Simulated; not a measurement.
# CuO (Tenorite) under changes of volume

One of the cells (10.135 Å³/atom); the others are scaled copies at fixed shape and fractional positions:

```xyz
4
Lattice="2.3418 -1.7113 0.0000 2.3418 1.7113 0.0000 -0.8500 0.0000 5.0579" Properties=species:S:1:pos:R:3 pbc="T T T"
Cu    0.7459   -0.8557    2.5289
Cu    1.1709    0.8557    0.0000
O     1.7043    0.2793    3.7934
O     2.1293   -0.2793    1.2645
```

- Program: an electronic-structure code
- Functional: revPBE
- Dispersion: D3(BJ)
- Potentials or basis: built-in PAW
- Cutoff: 420 eV (not typed: the program's choice for these potentials)
- k mesh: 10 × 10 × 5
- Occupations: fermi-dirac, width 0.05 eV
- Spin: no spin polarisation

| volume (Å³/atom) | energy over the lowest point (meV/atom) | pressure (GPa) | largest force (eV/Å) |
| --- | --- | --- | --- |
| 9.527 | 25.57 | 13.3 | 0.001 |
| 9.730 | 11.70 | 8.7 | 0.077 |
| 9.932 | 3.38 | 4.6 | 0.148 |
| 10.135 | 0.00 | 0.9 | 0.214 |
| 10.338 | 1.02 | -2.4 | 0.274 |
| 10.540 | ? | ? | ? |
| 10.743 | 14.45 | -8.0 | 0.380 |

Question: What does the run at 10.540 Å³/atom give?

Answer: Energy over the lowest point 5.98 meV/atom; pressure -5.3 GPa; largest force 0.330 eV/Å.

Worked out: A Birch-Murnaghan fit of order 3 (a polynomial in V^(-2/3)) to the other rows has its minimum at 10.19 Å³/atom with B0 = V·E''(V) = 170 GPa and B' = 4.7 at fixed shape and positions, which overstates the stiffness. It gives 5.96 meV/atom at 10.540 Å³/atom, against the run's 5.98, and -dE/dV = -5.4 GPa, against -5.3.

Energies are extrapolated to zero smearing.

Caveats: the run has no spin polarisation; pairwise dispersion overbinds metals, which lowers pressure and volume; the PAW data sets come from PBE, with cores solved anew for the run's functional, which leaves a small shift of forces and pressure.

Timing: 7 timed runs behind this (revPBE+D3(BJ) single point; inputs of 4 atoms) took 12 to 18 s of wall time each (median 15 s), on 2 threads of Intel Xeon at 2.5 GHz (Skylake/Cascade Lake). Launch command: `dft run input.yaml --threads 2 --pin off --max-ram 5120MiB --backend cpu --events-out ev --progress --plain --runs-dir out`. The hosts were shared, and the program was a development build.
